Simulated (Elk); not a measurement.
**Bands of CuI**

```
CELL_PARAMETERS angstrom
0.00000 2.86209 2.86209
2.86209 0.00000 2.86209
2.86209 2.86209 0.00000
ATOMIC_POSITIONS crystal
Cu 0.00000 0.00000 0.00000
I 0.50000 0.50000 0.50000
```

Atom numbers follow the list: Cu1, I2.

The cell is the one relaxed in the Materials Project (mp-1096937), not relaxed further here; entries there can be hypothetical.

No spin–orbit coupling, which matters for the heavy atoms here.

Level of theory: DFT, PBE, all-electron APW+lo, Dirac cores, scalar-relativistic bands in Elk 11.2.3 with local patches.

Settings: a Γ-centred 10×10×10 k mesh, Fermi–Dirac smearing of 0.0272 eV, R·Kmax = 8 on the mean sphere radius, lmax = 10, no spin polarisation; no run of a second program bears this one out, and levels, gaps and moments can depend on Elk's basis and start.

Points in fractions of the reciprocal vectors of this cell: Γ (0, 0, 0), X (0.5, 0, 0.5), U (0.625, 0.25, 0.625), K (0.375, 0.375, 0.75), L (0.5, 0.5, 0.5), W (0.5, 0.25, 0.75). The path joins them by straight lines in the order Γ–X–U–K–Γ–L–W–X; legs that retrace an earlier one aren't tabulated. Energies are in eV from the Fermi level.

Question: Metal or insulator at this level of theory?

Answer: No gap opens: metallic or semimetallic.

Question: Tabulate bands 15 to 20, counted from the lowest band of the run, along the path.

Answer: 
| k (1/Å) | point | band 15 | band 16 | band 17 | band 18 | band 19 | band 20 |
| --- | --- | --- | --- | --- | --- | --- | --- |
| 0.00 | Γ | -1.80 | -1.80 | -1.80 | 0.88 | 7.43 | 7.43 |
| 0.10 |  | -1.69 | -1.69 | -1.60 | 1.15 | 7.18 | 7.40 |
| 0.21 |  | -1.57 | -1.57 | -1.48 | 1.79 | 6.70 | 6.77 |
| 0.31 |  | -1.50 | -1.50 | -1.41 | 2.53 | 5.69 | 6.21 |
| 0.42 |  | -1.46 | -1.46 | -1.36 | 2.84 | 5.23 | 5.77 |
| 0.52 |  | -1.47 | -1.47 | -1.32 | 2.29 | 5.40 | 5.81 |
| 0.63 |  | -1.49 | -1.49 | -1.30 | 1.46 | 5.09 | 6.83 |
| 0.73 |  | -1.53 | -1.53 | -1.30 | 0.69 | 4.84 | 7.94 |
| 0.84 |  | -1.57 | -1.57 | -1.33 | 0.09 | 4.66 | 8.99 |
| 0.94 |  | -1.61 | -1.61 | -1.42 | -0.29 | 4.54 | 9.74 |
| 1.05 |  | -1.63 | -1.63 | -1.50 | -0.45 | 4.48 | 10.04 |
| 1.10 | X | -1.63 | -1.63 | -1.52 | -0.47 | 4.48 | 10.08 |
| 1.15 |  | -1.63 | -1.63 | -1.52 | -0.42 | 4.50 | 9.99 |
| 1.24 |  | -1.63 | -1.62 | -1.52 | -0.09 | 4.66 | 9.43 |
| 1.34 |  | -1.61 | -1.54 | -1.53 | 0.41 | 4.98 | 8.67 |
| 1.44 |  | -1.59 | -1.54 | -1.30 | 0.94 | 5.42 | 7.87 |
| 1.49 | U | -1.58 | -1.55 | -1.17 | 1.19 | 5.63 | 7.48 |
| 1.54 |  | -1.58 | -1.55 | -1.15 | 1.32 | 5.70 | 7.26 |
| 1.64 |  | -1.61 | -1.51 | -1.20 | 1.82 | 5.64 | 6.73 |
| 1.74 |  | -1.63 | -1.46 | -1.30 | 2.42 | 5.10 | 6.82 |
| 1.85 |  | -1.63 | -1.43 | -1.35 | 2.61 | 4.90 | 7.00 |
| 1.95 |  | -1.62 | -1.48 | -1.25 | 2.13 | 5.40 | 6.70 |
| 2.05 |  | -1.59 | -1.53 | -1.16 | 1.54 | 5.73 | 6.95 |
| 2.16 | K | -1.58 | -1.55 | -1.17 | 1.19 | 5.63 | 7.48 |
| 2.26 |  | -1.57 | -1.55 | -0.85 | 1.73 | 5.92 | 6.69 |
| 2.37 |  | -1.59 | -1.52 | -0.54 | 2.25 | 5.78 | 6.02 |
| 2.48 |  | -1.60 | -1.49 | -0.26 | 2.78 | 5.37 | 5.50 |
| 2.58 |  | -1.59 | -1.46 | -0.08 | 3.36 | 4.87 | 5.19 |
| 2.69 |  | -1.59 | -1.43 | -0.05 | 4.00 | 4.32 | 5.16 |
| 2.79 |  | -1.61 | -1.43 | -0.18 | 3.74 | 4.71 | 5.40 |
| 2.90 |  | -1.63 | -1.45 | -0.44 | 3.11 | 5.47 | 5.89 |
| 3.00 |  | -1.66 | -1.49 | -0.78 | 2.44 | 6.25 | 6.30 |
| 3.11 |  | -1.69 | -1.57 | -1.14 | 1.75 | 6.67 | 6.96 |
| 3.22 |  | -1.73 | -1.69 | -1.51 | 1.14 | 7.14 | 7.36 |
| 3.32 | Γ | -1.80 | -1.80 | -1.80 | 0.88 | 7.43 | 7.43 |
| 3.42 |  | -1.78 | -1.58 | -1.58 | 1.12 | 7.14 | 7.42 |
| 3.52 |  | -1.77 | -1.30 | -1.30 | 1.65 | 6.64 | 7.26 |
| 3.62 |  | -1.75 | -1.03 | -1.03 | 2.23 | 6.19 | 6.77 |
| 3.72 |  | -1.73 | -0.78 | -0.78 | 2.71 | 5.86 | 6.20 |
| 3.82 |  | -1.71 | -0.55 | -0.55 | 2.98 | 5.67 | 5.67 |
| 3.92 |  | -1.68 | -0.35 | -0.35 | 3.03 | 5.21 | 5.21 |
| 4.02 |  | -1.65 | -0.18 | -0.18 | 2.96 | 4.84 | 4.84 |
| 4.12 |  | -1.63 | -0.06 | -0.06 | 2.87 | 4.58 | 4.58 |
| 4.22 |  | -1.62 | 0.01 | 0.01 | 2.81 | 4.44 | 4.44 |
| 4.27 | L | -1.61 | 0.01 | 0.01 | 2.80 | 4.43 | 4.43 |
| 4.32 |  | -1.61 | -0.03 | 0.00 | 2.86 | 4.31 | 4.46 |
| 4.43 |  | -1.62 | -0.32 | -0.13 | 3.22 | 3.76 | 4.73 |
| 4.53 |  | -1.63 | -0.68 | -0.37 | 3.27 | 3.67 | 5.31 |
| 4.63 |  | -1.63 | -1.00 | -0.69 | 2.94 | 4.06 | 6.10 |
| 4.74 |  | -1.63 | -1.24 | -1.04 | 2.74 | 4.44 | 6.84 |
| 4.84 |  | -1.63 | -1.40 | -1.32 | 2.64 | 4.82 | 7.11 |
| 4.95 |  | -1.63 | -1.52 | -1.52 | 2.60 | 5.16 | 6.92 |
| 5.05 | W | -1.62 | -1.62 | -1.57 | 2.59 | 5.31 | 6.84 |
| 5.15 |  | -1.63 | -1.62 | -1.56 | 2.19 | 5.78 | 6.12 |
| 5.25 |  | -1.63 | -1.63 | -1.54 | 1.41 | 5.49 | 6.78 |
| 5.35 |  | -1.63 | -1.62 | -1.53 | 0.62 | 5.01 | 7.94 |
| 5.45 |  | -1.63 | -1.63 | -1.52 | -0.04 | 4.67 | 9.09 |
| 5.55 |  | -1.63 | -1.63 | -1.52 | -0.42 | 4.50 | 9.94 |
| 5.60 | X | -1.63 | -1.63 | -1.52 | -0.47 | 4.48 | 10.08 |

Cost: the Elk run behind this (2 atoms in its input) took 99 s of wall time on one thread of Arm Neoverse N1. Command: `OMP_NUM_THREADS=1 elk`. The host was shared, so the time is rough.
